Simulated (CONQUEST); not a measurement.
BiTeBr:

```xyz
6
Lattice="4.3096 0.0000 0.0000 0.0000 6.8078 0.0000 0.0000 0.0000 7.4645" Properties=species:S:1:pos:R:3 pbc="T T T"
Bi    0.0000    0.0419    0.0000
Bi    2.1548    0.0419    3.7322
Te    0.0000    1.7764    4.9763
Te    2.1548    1.7764    1.2441
Br    0.0000    4.9896    2.4882
Br    2.1548    4.9896    6.2204
```

The cell is a database's computed one.

```yaml
Program: CONQUEST 1.3
Task: single point
Functional: PBEsol
Potentials_or_basis: PseudoDojo NC PBEsol, DZP, grid cutoff 120 Ha
k_mesh: 6 × 4 × 4
Occupations: fermi-dirac, width 0.05 eV
Spin: no spin polarisation
```

On this cell: pressure -0.7 GPa; largest force 0.273 eV/Å; band gap on the k mesh 1.27 eV.

The same run follows on a disturbed copy (atoms moved at random, drawn with an rms of 0.05 Å):

```
Bi Te Br
1.0
     4.30963    0.00000    0.00000
     0.00000    6.80777    0.00000
     0.00000    0.00000    7.46449
Bi Te Br
2 2 2
Direct
  0.49984 0.00687 0.49782
  0.99984 0.00687 0.99782
  0.00027 0.26218 0.66800
  0.50027 0.26218 0.16800
  0.00464 0.72254 0.33338
  0.50464 0.72254 0.83338
```

Task: What does the disturbed cell give?

Result: The energy moves by +3.5 meV/atom; pressure -1.3 GPa; largest force 0.474 eV/Å; band gap on the k mesh 1.24 eV.

Forces on the atoms (eV/Å):
```
Bi   0.012 -0.465  0.095
Bi   0.012 -0.465  0.095
Te   0.013  0.233 -0.096
Te   0.013  0.233 -0.096
Br  -0.027  0.241  0.003
Br  -0.027  0.241  0.003
```

Stress tensor (GPa, compression positive):
```
-1.43  0.09  0.05
 0.09 -1.29 -0.27
 0.05 -0.27 -1.15
```

Caveats: the box holds several primitive cells, so bands are folded and the points are those of the box's own zone; spin-orbit coupling is left out, which as a rule narrows the gap of such compounds by several tenths of an eV; the basis of atomic orbitals isn't converged, which shifts pressures, moduli and gaps; this functional lacks dispersion, which binds the layers, so the pressure and a relaxed spacing across them are unreliable (some runs).

A k mesh can miss the band edges.

Time and hardware: of two timed runs behind this (PBEsol single point), the shorter took 44 s of wall time and the longer 46 s, on one thread of Intel Xeon 6975P-C (Granite Rapids). Launch command: `OMP_NUM_THREADS=1 Conquest`. The hosts were shared, so the times are rough.
